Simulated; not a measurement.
**MoIr: single points about a listed cell**

How do energy, forces, pressure and gap of MoIr change under further strains and shifts, swapped elements, distortions that keep the symmetry, other functionals? Each case is one self-consistent run.

Program: an electronic-structure code. Level of theory: DFT PBE, scalar-relativistic, plane waves, PAW. These are calculated values, not measurements.

1 further run of the same task is left out (set aside as unsound or not needed).

### 1 The system as given

It takes space group Pmma (No. 51, orthorhombic). The conventional cell has a = 4.429 Å, b = 2.752 Å, c = 4.804 Å, α = 90.00°, β = 90.00°, γ = 90.00°. Mo (site symmetry mm2) is surrounded by 8 Ir at 2.73 to 2.77 Å and 4 Mo at 2.73 to 2.75 Å. Ir (site symmetry mm2) has 8 Mo at 2.73 to 2.77 Å and 4 Ir at 2.73 to 2.75 Å as nearest neighbours.

Structure file:

```
CELL_PARAMETERS angstrom
4.42900 0.00000 0.00000
0.00000 2.75200 0.00000
0.00000 0.00000 4.80400
ATOMIC_POSITIONS crystal
Mo 0.25000 0.00000 0.16700
Mo 0.75000 0.00000 0.83300
Ir 0.25000 0.50000 0.66700
Ir 0.75000 0.50000 0.33300
```

The structure comes from the Crystallography Open Database.

### 2 Functional and cell changed: PBEsol

What differs from the listed cell: strain xx, yy, zz, yz, xz, xy = -1.4, -1.4, -1.4, +0.0, +0.0, +0.0 %.

File input.yaml:

```yaml
crystal:
  lattice:
    - [4.36872131, 0.0, 0.0]
    - [0.0, 2.71454528, 0.0]
    - [0.0, 0.0, 4.73861756]
  atoms:
    - { symbol: Mo, position: [0.25, 0.0, 0.167] }
    - { symbol: Mo, position: [0.75, 0.0, 0.833] }
    - { symbol: Ir, position: [0.25, 0.5, 0.667] }
    - { symbol: Ir, position: [0.75, 0.5, 0.333] }
basis:
  ecutwfc: 420
kpoints:
  mp_grid: { grid: [10, 16, 10] }
hamiltonian:
  xc: pbesol
scf:
  occupations: { method: gaussian, width: 0.1 }
output:
  forces: true
  stress: true
  eigenvalues: true
```

The program printed:

```text
Warning: RAYON_NUM_THREADS=1 ignored (pool sized by the plan → 1); use --threads N
Engine: dft, x86_64-unknown-linux-gnu
Pseudopotentials: kind: paw
Pseudopotential: Mo, paw, valence charge 14, recommended cutoff 420 eV (normal), Mo.paw
Pseudopotential: Ir, paw, valence charge 17, recommended cutoff 420 eV (normal), Ir.paw
Functional definition: PBEsol
  exchange = pbesol_x
  correlation = pbesol_c
Crystal: 4 atoms, lattice volume = 56.196 Å³
Basis set: ecut = 420 eV, 1113 PW (Γ), exchange–correlation on 60×40×64 points (8 copies of the dense FFT grid, shifted against one another)
Bands: 38, of which v1, the nominal top of the filled ones, is band 31 counted from 1 (30 counted from 0)
Symmetry: 8 space group operations
Space group: Pmma (ITA 51), of the structure as read, at distance tolerance 3.8e-5 Å
k-points: 324 of 1600
Non-local potential: Mo, projectors of the file, l = 0: 3, l = 1: 2, l = 2: 2, l = 3: 1
Non-local potential: Ir, projectors of the file, l = 0: 3, l = 1: 2, l = 2: 2, l = 3: 1
PAW form: soft (Blöchl's): semilocal exchange-correlation on the pseudo side does not see the compensation charge
PAW frozen core: Mo, regenerated for the run's functional, and the local potential with it (the file was generated under x = pbe(κ = 0.804, μ = 0.2195149727645171), c = pbe(β = 0.06672455060314922))
PAW frozen core: Ir, regenerated for the run's functional, and the local potential with it (the file was generated under x = pbe(κ = 0.804, μ = 0.2195149727645171), c = pbe(β = 0.06672455060314922))
PAW one-centre angular grid: Mo, 590 points (default); XC on 64 Gauss nodes
PAW one-centre angular grid: Ir, 590 points (default); XC on 64 Gauss nodes
Initial density: superposition of atomic densities (neutral atoms: chi_scale 0, normalization atom), corrected by the library's trained network
Initial wavefunctions: pseudopotential atomic-orbital guess
Functional: x = pbesol(κ = 0.804, μ = 0.12345679012345678), c = pbesol(β = 0.046)
SCF iter   1: F=—  HF=-33394.298276 eV  |F-HF|=—  |Δ(HF+E_count)|=         —  Δρ=9.73e-3  dr2=4.25e-2  ethr=1.77e-3  ⟨swp⟩=5.3  Hψ=42269  notcnv=0  defer=3
preconditioner: auto → Kerker (q_TF=auto, 2.773 Å⁻¹)  [metal: Δε(μ)=0.003 eV  Ē_g=5.917 eV  σ=0.100 eV  W_gap=0.02  n_scr=20 (ndim 8)  ℏωp=27.1 eV  f_vac=0.000  D(μ)=2.43/eV (n_scr^D=20)]
SCF iter   2: F=—  HF=-33394.298045 eV  |F-HF|=—  |Δ(HF+E_count)|=   2.31e-4  Δρ=5.40e-3  dr2=1.32e-2  ethr=6.86e-5  ⟨swp⟩=1.1  Hψ=14959  notcnv=0  defer=4
SCF iter   3: F=—  HF=-33394.297480 eV  |F-HF|=—  |Δ(HF+E_count)|=   5.65e-4  Δρ=5.06e-4  dr2=1.40e-4  ethr=2.13e-5  ⟨swp⟩=2.1  Hψ=14609  notcnv=0  defer=4
SCF iter   4: F=—  HF=-33394.297453 eV  |F-HF|=—  |Δ(HF+E_count)|=   2.74e-5  Δρ=9.25e-5  dr2=8.60e-6  ethr=2.26e-7  ⟨swp⟩=2.1  Hψ=17252  notcnv=0  defer=4
SCF iter   5: F=—  HF=-33394.297445 eV  |F-HF|=—  |Δ(HF+E_count)|=   7.52e-6  Δρ=2.52e-5  dr2=2.98e-7  ethr=1.39e-8  ⟨swp⟩=2.2  Hψ=15450  notcnv=0  defer=4
SCF iter   6: F=-33394.297445 eV  HF=-33394.297445 eV  |F-HF|=9.97e-9  |Δ(HF+E_count)|=   5.12e-8  Δρ=4.68e-6  dr2=1.68e-8  ethr=1.61e-10  ⟨swp⟩=7.2  Hψ=43751  notcnv=0
SCF 1 converged in 6 iterations: F = -33394.297445 eV  dr2 = 1.68e-8
SCF converged after 6 iterations
Free energy (F): -33394.297445 eV
Harris-Foulkes:  -33394.297445 eV  (|F-HF|=9.97e-9)
Internal energy: -33394.285447 eV  (E = F + TS)
E sigma→0 (E₀):  -33394.291446 eV
Entropy (-TS):   -0.011999 eV (-3.000 meV/atom)
Fermi energy:    24.355681 eV
--- Per-component energies (eV) ---
  E_band       = -212.132404
  E_kinetic    = 2136.870486
  E_local      = -3606.163404  (includes V_loc(G=0)·N_el)
  E_nonlocal   = 440.968513
  E_hartree    = 1319.096751
  E_xc         = -902.011488
  E_vxc        = -1061.930549  (∫ρ·V_xc dr)
  E_paw        = -24465.554492  (= ΣΔE_a)
  E_vpaw       = -760.070227  (= ΣTr[D̂ρ^β])
  E_aug_tail   = 0.000189  (compensation charges beyond the density's cutoff)
  E_ewald      = -8318.441169
  E_core_change = 0.949168  (= ΣΔE_core)
  E_smearing   = -0.011999  (= −TS)
  E_closure    = -0.000000  (closes the sum)
  Σ components = -33394.297445   (vs F -33394.297445, Δ=0.00e0)
--- Forces (eV/Å), atoms counted from 1 ---
  atom   1  Mo     0.00000000     0.00000000     0.18112816
  atom   2  Mo     0.00000000     0.00000000    -0.18112816
  atom   3  Ir     0.00000000     0.00000000     0.70830548
  atom   4  Ir     0.00000000     0.00000000    -0.70830548
  max |Σ_I F_I| component: 0.00e0 eV/Å
--- Stress (GPa, compression-positive) ---
       11.920236       0.000000       0.000000
        0.000000      11.202287       0.000000
        0.000000       0.000000      12.376056
  P = ⅓ Tr σ = 11.8329 GPa (118.329 kbar)
--- Band table (eV; the first three rows and the last of 324) ---
  k-point 0: bands = ["-67.9298", "-67.9052", "-36.3962", "-36.2620", "-24.9563", "-24.8642", "-24.7333", "-24.6676", "-24.6034", "-24.5620", "-10.7928", "-10.6560", "-10.3506", "-10.1261", "-9.9783", "-9.8808", "15.1032", "17.4016", "17.8676", "18.5551", "18.5849", "21.5374", "21.6783", "21.8968", "21.9020", "22.2793", "22.6376", "22.9330", "23.1471", "23.2992", "23.4349", "23.8768", "25.3841", "26.9629", "27.0778", "27.4784", "28.0250", "28.1548"]
  k-point 1: bands = ["-67.9298", "-67.9052", "-36.3964", "-36.2621", "-24.9559", "-24.8631", "-24.7324", "-24.6680", "-24.6033", "-24.5621", "-10.7928", "-10.6576", "-10.3560", "-10.1262", "-9.9788", "-9.8807", "15.1994", "17.4674", "17.9134", "18.5980", "18.6265", "21.4604", "21.5661", "21.9705", "22.0331", "22.2743", "22.7029", "22.8741", "22.9889", "23.2484", "23.4193", "23.7939", "24.8840", "27.0966", "27.3229", "27.6010", "27.8386", "28.1600"]
  k-point 2: bands = ["-67.9298", "-67.9053", "-36.3969", "-36.2625", "-24.9549", "-24.8602", "-24.7300", "-24.6690", "-24.6030", "-24.5623", "-10.7929", "-10.6618", "-10.3704", "-10.1267", "-9.9801", "-9.8807", "15.4762", "17.6293", "18.0492", "18.6348", "18.8360", "21.0795", "21.6493", "22.1199", "22.1830", "22.2147", "22.6265", "22.7896", "22.8885", "23.1093", "23.3131", "23.5120", "24.2479", "26.8999", "27.1435", "27.3677", "27.5278", "28.1738"]
  k-point 323: bands = ["-67.8952", "-67.8952", "-36.2066", "-36.2066", "-25.0101", "-25.0101", "-24.8810", "-24.8810", "-24.6371", "-24.6371", "-10.9239", "-10.9239", "-10.6458", "-10.6458", "-10.0955", "-10.0955", "17.7071", "17.7071", "17.9459", "17.9459", "19.6625", "19.6625", "19.6635", "19.6635", "23.2448", "23.2448", "24.6133", "24.6133", "24.8336", "24.8336", "25.6145", "25.6145", "26.6231", "26.6231", "28.0215", "28.0215", "28.6088", "28.6088"]
```

Run time: 25 s. Hardware: 1 thread of an x86-64 CPU, shared host; peak memory 0.75 GiB.

### 3 Substitution of an element, cell strained: Mo → Nb, first probe

What differs from the listed cell: Nb takes all sites of Mo, and lengths are scaled by 1.020 as a first guess of the size; strain xx, yy, zz, yz, xz, xy = -1.1, -1.1, -1.1, +0.0, +0.0, +0.0 %.

File input.yaml:

```yaml
crystal:
  lattice:
    - [4.4714502384, 0.0, 0.0]
    - [0.0, 2.7783768472, 0.0]
    - [0.0, 0.0, 4.8500444673]
  atoms:
    - { symbol: Nb, position: [0.25, 0.0, 0.167] }
    - { symbol: Nb, position: [0.75, 0.0, 0.833] }
    - { symbol: Ir, position: [0.25, 0.5, 0.667] }
    - { symbol: Ir, position: [0.75, 0.5, 0.333] }
basis:
  ecutwfc: 420
kpoints:
  mp_grid: { grid: [4, 6, 4] }
hamiltonian:
  xc: pbe
scf:
  occupations: { method: gaussian, width: 0.1 }
output:
  forces: true
  stress: true
  eigenvalues: true
```

The program printed:

```text
Warning: RAYON_NUM_THREADS=1 ignored (pool sized by the plan → 1); use --threads N
[... 2 set-up lines as earlier in the session ...]
Pseudopotential: Nb, paw, valence charge 13, recommended cutoff 420 eV (normal), Nb.paw
[... 1 set-up line as earlier in the session ...]
Functional definition: PBE
  parameter kappa = 0.804
  parameter beta = 0.06672455060314922
  exchange = pbe_x(kappa = kappa, mu = beta*pi^2/3)
  correlation = pbe_c(beta = beta)
Crystal: 4 atoms, lattice volume = 60.254 Å³
Basis set: ecut = 420 eV, 1171 PW (Γ), exchange–correlation on 60×40×72 points (8 copies of the dense FFT grid, shifted against one another)
Bands: 36, of which v1, the nominal top of the filled ones, is band 30 counted from 1 (29 counted from 0)
[... 1 set-up line as earlier in the session ...]
Space group: Pmma (ITA 51), of the structure as read, at distance tolerance 3.9e-5 Å
k-points: 36 of 96
Non-local potential: Nb, projectors of the file, l = 0: 3, l = 1: 2, l = 2: 2, l = 3: 1
[... 2 set-up lines as earlier in the session ...]
PAW one-centre angular grid: Nb, 590 points (default); XC on 64 Gauss nodes
[... 3 set-up lines as earlier in the session ...]
Functional: x = pbe(κ = 0.804, μ = 0.2195149727645171), c = pbe(β = 0.06672455060314922)
SCF iter   1: F=—  HF=-32976.830788 eV  |F-HF|=—  |Δ(HF+E_count)|=         —  Δρ=8.68e-3  dr2=2.51e-2  ethr=1.77e-3  ⟨swp⟩=5.1  Hψ=4355  notcnv=0
preconditioner: auto → Kerker (q_TF=auto, 2.726 Å⁻¹)  [metal: Δε(μ)=0.016 eV  Ē_g=5.336 eV  σ=0.100 eV  W_gap=0.09  n_scr=20 (ndim 8)  ℏωp=25.3 eV  f_vac=0.000  D(μ)=4.03/eV (n_scr^D=42)]
SCF iter   2: F=—  HF=-32976.830164 eV  |F-HF|=—  |Δ(HF+E_count)|=   6.24e-4  Δρ=4.82e-3  dr2=7.80e-3  ethr=4.19e-5  ⟨swp⟩=2.0  Hψ=1758  notcnv=0
SCF iter   3: F=—  HF=-32976.829512 eV  |F-HF|=—  |Δ(HF+E_count)|=   6.52e-4  Δρ=7.00e-4  dr2=2.62e-4  ethr=1.30e-5  ⟨swp⟩=2.2  Hψ=1810  notcnv=0
SCF iter   4: F=—  HF=-32976.829485 eV  |F-HF|=—  |Δ(HF+E_count)|=   2.71e-5  Δρ=1.14e-4  dr2=6.71e-6  ethr=4.36e-7  ⟨swp⟩=2.1  Hψ=1747  notcnv=0
SCF iter   5: F=—  HF=-32976.829450 eV  |F-HF|=—  |Δ(HF+E_count)|=   3.45e-5  Δρ=2.50e-5  dr2=2.66e-7  ethr=1.12e-8  ⟨swp⟩=2.4  Hψ=1874  notcnv=0
SCF iter   6: F=-32976.829450 eV  HF=-32976.829450 eV  |F-HF|=3.03e-9  |Δ(HF+E_count)|=   2.69e-8  Δρ=3.43e-6  dr2=7.62e-9  ethr=1.67e-10  ⟨swp⟩=6.3  Hψ=4767  notcnv=0
SCF 1 converged in 6 iterations: F = -32976.829450 eV  dr2 = 7.62e-9
SCF converged after 6 iterations
Free energy (F): -32976.829450 eV
Harris-Foulkes:  -32976.829450 eV  (|F-HF|=3.03e-9)
Internal energy: -32976.809710 eV  (E = F + TS)
E sigma→0 (E₀):  -32976.819580 eV
Entropy (-TS):   -0.019741 eV (-4.935 meV/atom)
Fermi energy:    22.832609 eV
--- Per-component energies (eV) ---
  E_band       = -260.364569
  E_kinetic    = 2046.363097
  E_local      = -3580.592701  (includes V_loc(G=0)·N_el)
  E_nonlocal   = 384.606088
  E_hartree    = 1301.062448
  E_xc         = -892.139449
  E_vxc        = -1032.979453  (∫ρ·V_xc dr)
  E_paw        = -24594.059602  (= ΣΔE_a)
  E_vpaw       = -679.886775  (= ΣTr[D̂ρ^β])
  E_aug_tail   = 0.000129  (compensation charges beyond the density's cutoff)
  E_ewald      = -7642.049720
  E_smearing   = -0.019741  (= −TS)
  E_closure    = -0.000000  (closes the sum)
  Σ components = -32976.829450   (vs F -32976.829450, Δ=0.00e0)
--- Forces (eV/Å), atoms counted from 1 ---
  atom   1  Nb     0.00000000     0.00000000     1.03767977
  atom   2  Nb     0.00000000     0.00000000    -1.03767977
  atom   3  Ir     0.00000000     0.00000000     0.83148395
  atom   4  Ir     0.00000000     0.00000000    -0.83148395
  max |Σ_I F_I| component: 1.11e-16 eV/Å
--- Stress (GPa, compression-positive) ---
       18.235676       0.000000       0.000000
        0.000000      17.553718       0.000000
        0.000000       0.000000      19.662494
  P = ⅓ Tr σ = 18.4840 GPa (184.840 kbar)
--- Band table (eV; the first three rows and the last of 36) ---
  k-point 0: bands = ["-69.1846", "-69.1668", "-31.8412", "-31.6780", "-26.1994", "-26.1280", "-26.0253", "-25.9735", "-25.9439", "-25.9122", "-8.3207", "-8.0964", "-7.7366", "-7.5313", "-7.2951", "-7.1757", "14.1869", "16.4346", "16.9808", "17.5999", "17.6768", "20.4094", "20.4750", "20.7380", "20.8355", "21.0783", "21.4131", "21.9937", "22.0557", "22.2913", "22.6487", "23.0047", "24.1239", "26.2008", "26.3713", "26.8517"]
  k-point 1: bands = ["-69.1845", "-69.1668", "-31.8441", "-31.6792", "-26.1981", "-26.1240", "-26.0190", "-25.9747", "-25.9435", "-25.9125", "-8.3197", "-8.1020", "-7.7706", "-7.5337", "-7.2977", "-7.1760", "14.7402", "16.7216", "17.2399", "17.7570", "17.9936", "19.7478", "20.5517", "20.8809", "20.9473", "21.0945", "21.5725", "21.7059", "21.7769", "21.9085", "22.4418", "22.5704", "23.0272", "26.0817", "26.1326", "26.3933"]
  k-point 2: bands = ["-69.1845", "-69.1669", "-31.8470", "-31.6804", "-26.1969", "-26.1199", "-26.0127", "-25.9760", "-25.9431", "-25.9128", "-8.3187", "-8.1064", "-7.8056", "-7.5362", "-7.3003", "-7.1763", "15.6509", "16.6425", "17.6785", "17.8526", "18.6620", "19.1977", "20.1527", "20.4658", "20.7644", "21.1933", "21.4930", "21.5893", "21.6521", "22.0492", "22.2920", "22.4014", "22.6169", "24.6465", "25.2513", "25.6719"]
  k-point 35: bands = ["-69.1596", "-69.1596", "-31.6123", "-31.6123", "-26.2621", "-26.2621", "-26.1418", "-26.1418", "-25.9522", "-25.9522", "-8.4031", "-8.4031", "-8.1099", "-8.1099", "-7.4547", "-7.4547", "16.7413", "16.7413", "17.0596", "17.0596", "18.6727", "18.6727", "18.7000", "18.7000", "21.9488", "21.9488", "23.5754", "23.5754", "23.7754", "23.7754", "24.5403", "24.5403", "25.1755", "25.1755", "27.1935", "27.1935"]
```

Wall time 3.2 s (1 thread of an x86-64 CPU, shared host); peak memory 0.42 GiB.

### 4 One element swapped, cell strained: Mo → Nb

Edit input.yaml of step 3 so:

```diff
@@ -13,3 +13,3 @@
 kpoints:
-  mp_grid: { grid: [4, 6, 4] }
+  mp_grid: { grid: [10, 16, 10] }
 hamiltonian:
```

The program printed:

```text
Warning: RAYON_NUM_THREADS=1 ignored (pool sized by the plan → 1); use --threads N
[... 9 set-up lines as earlier in the session ...]
Crystal: 4 atoms, lattice volume = 60.254 Å³
Basis set: ecut = 420 eV, 1171 PW (Γ), exchange–correlation on 60×40×72 points (8 copies of the dense FFT grid, shifted against one another)
Bands: 36, of which v1, the nominal top of the filled ones, is band 30 counted from 1 (29 counted from 0)
[... 2 set-up lines as earlier in the session ...]
k-points: 324 of 1600
[... 8 set-up lines as earlier in the session ...]
SCF iter   1: F=—  HF=-32976.819082 eV  |F-HF|=—  |Δ(HF+E_count)|=         —  Δρ=9.35e-3  dr2=4.24e-2  ethr=1.77e-3  ⟨swp⟩=5.1  Hψ=38952  notcnv=0
preconditioner: auto → Kerker (q_TF=auto, 2.726 Å⁻¹)  [metal: Δε(μ)=0.005 eV  Ē_g=5.330 eV  σ=0.100 eV  W_gap=0.03  n_scr=20 (ndim 8)  ℏωp=25.3 eV  f_vac=0.000  D(μ)=4.06/eV (n_scr^D=42)]
SCF iter   2: F=—  HF=-32976.816129 eV  |F-HF|=—  |Δ(HF+E_count)|=   2.95e-3  Δρ=4.91e-3  dr2=1.06e-2  ethr=7.06e-5  ⟨swp⟩=1.6  Hψ=14870  notcnv=0
SCF iter   3: F=—  HF=-32976.815047 eV  |F-HF|=—  |Δ(HF+E_count)|=   1.08e-3  Δρ=8.17e-4  dr2=3.05e-4  ethr=1.77e-5  ⟨swp⟩=2.5  Hψ=17280  notcnv=0
SCF iter   4: F=—  HF=-32976.815018 eV  |F-HF|=—  |Δ(HF+E_count)|=   2.88e-5  Δρ=1.07e-4  dr2=5.33e-6  ethr=5.08e-7  ⟨swp⟩=2.3  Hψ=16174  notcnv=0
SCF iter   5: F=—  HF=-32976.814986 eV  |F-HF|=—  |Δ(HF+E_count)|=   3.21e-5  Δρ=2.55e-5  dr2=2.45e-7  ethr=8.89e-9  ⟨swp⟩=2.2  Hψ=16974  notcnv=0
SCF iter   6: F=-32976.814986 eV  HF=-32976.814986 eV  |F-HF|=7.57e-10  |Δ(HF+E_count)|=   4.46e-8  Δρ=3.77e-6  dr2=6.22e-9  ethr=1.67e-10  ⟨swp⟩=6.5  Hψ=43240  notcnv=0
SCF 1 converged in 6 iterations: F = -32976.814986 eV  dr2 = 6.22e-9
SCF converged after 6 iterations
Free energy (F): -32976.814986 eV
Harris-Foulkes:  -32976.814986 eV  (|F-HF|=7.57e-10)
Internal energy: -32976.794317 eV  (E = F + TS)
E sigma→0 (E₀):  -32976.804652 eV
Entropy (-TS):   -0.020668 eV (-5.167 meV/atom)
Fermi energy:    22.849586 eV
--- Per-component energies (eV) ---
  E_band       = -259.910411
  E_kinetic    = 2046.549584
  E_local      = -3581.193556  (includes V_loc(G=0)·N_el)
  E_nonlocal   = 384.642954
  E_hartree    = 1301.536824
  E_xc         = -892.189224
  E_vxc        = -1033.041924  (∫ρ·V_xc dr)
  E_paw        = -24594.091309  (= ΣΔE_a)
  E_vpaw       = -679.941535  (= ΣTr[D̂ρ^β])
  E_aug_tail   = 0.000129  (compensation charges beyond the density's cutoff)
  E_ewald      = -7642.049720
  E_smearing   = -0.020668  (= −TS)
  E_closure    = -0.000000  (closes the sum)
  Σ components = -32976.814986   (vs F -32976.814986, Δ=0.00e0)
--- Forces (eV/Å), atoms counted from 1 ---
  atom   1  Nb     0.00000000     0.00000000     0.83613286
  atom   2  Nb     0.00000000     0.00000000    -0.83613286
  atom   3  Ir     0.00000000     0.00000000     0.83179892
  atom   4  Ir     0.00000000     0.00000000    -0.83179892
  max |Σ_I F_I| component: 0.00e0 eV/Å
--- Stress (GPa, compression-positive) ---
       20.539542       0.000000       0.000000
        0.000000      16.421317       0.000000
        0.000000       0.000000      19.361666
  P = ⅓ Tr σ = 18.7742 GPa (187.742 kbar)
--- Band table (eV; the first three rows and the last of 324) ---
  k-point 0: bands = ["-69.1534", "-69.1356", "-31.8588", "-31.6957", "-26.1715", "-26.1072", "-26.0043", "-25.9453", "-25.9060", "-25.8743", "-8.3404", "-8.1233", "-7.7632", "-7.5512", "-7.2980", "-7.1784", "14.1906", "16.4448", "16.9969", "17.6016", "17.6861", "20.4275", "20.4863", "20.7520", "20.8439", "21.0877", "21.4295", "22.0167", "22.0595", "22.2846", "22.6533", "22.9971", "24.1200", "26.1917", "26.3706", "26.8480"]
  k-point 1: bands = ["-69.1534", "-69.1356", "-31.8594", "-31.6959", "-26.1713", "-26.1065", "-26.0031", "-25.9456", "-25.9060", "-25.8743", "-8.3402", "-8.1245", "-7.7696", "-7.5517", "-7.2985", "-7.1785", "14.2844", "16.5067", "17.0395", "17.6676", "17.6990", "20.3189", "20.4520", "20.8141", "20.9116", "21.0708", "21.4821", "21.9776", "21.9885", "22.1652", "22.6268", "22.9344", "23.7522", "26.3754", "26.6820", "26.7037"]
  k-point 2: bands = ["-69.1534", "-69.1356", "-31.8608", "-31.6965", "-26.1707", "-26.1044", "-26.0000", "-25.9462", "-25.9058", "-25.8744", "-8.3398", "-8.1273", "-7.7865", "-7.5529", "-7.2998", "-7.1786", "14.5544", "16.6578", "17.1653", "17.7363", "17.8595", "19.9620", "20.5220", "20.9725", "20.9861", "20.9900", "21.6278", "21.7303", "21.8697", "21.9875", "22.5161", "22.7168", "23.2078", "26.3189", "26.3873", "26.6674"]
  k-point 323: bands = ["-69.1284", "-69.1284", "-31.6303", "-31.6303", "-26.2244", "-26.2244", "-26.1173", "-26.1173", "-25.9277", "-25.9277", "-8.4050", "-8.4050", "-8.1334", "-8.1334", "-7.4784", "-7.4784", "16.7426", "16.7426", "17.0707", "17.0707", "18.6839", "18.6839", "18.7076", "18.7076", "21.9613", "21.9613", "23.5827", "23.5827", "23.7711", "23.7711", "24.5381", "24.5381", "25.1935", "25.1935", "27.1864", "27.1864"]
```

Wall time 28 s (1 thread of an x86-64 CPU, shared host); peak memory 0.75 GiB.

(Part 1 of 2 ends here.)
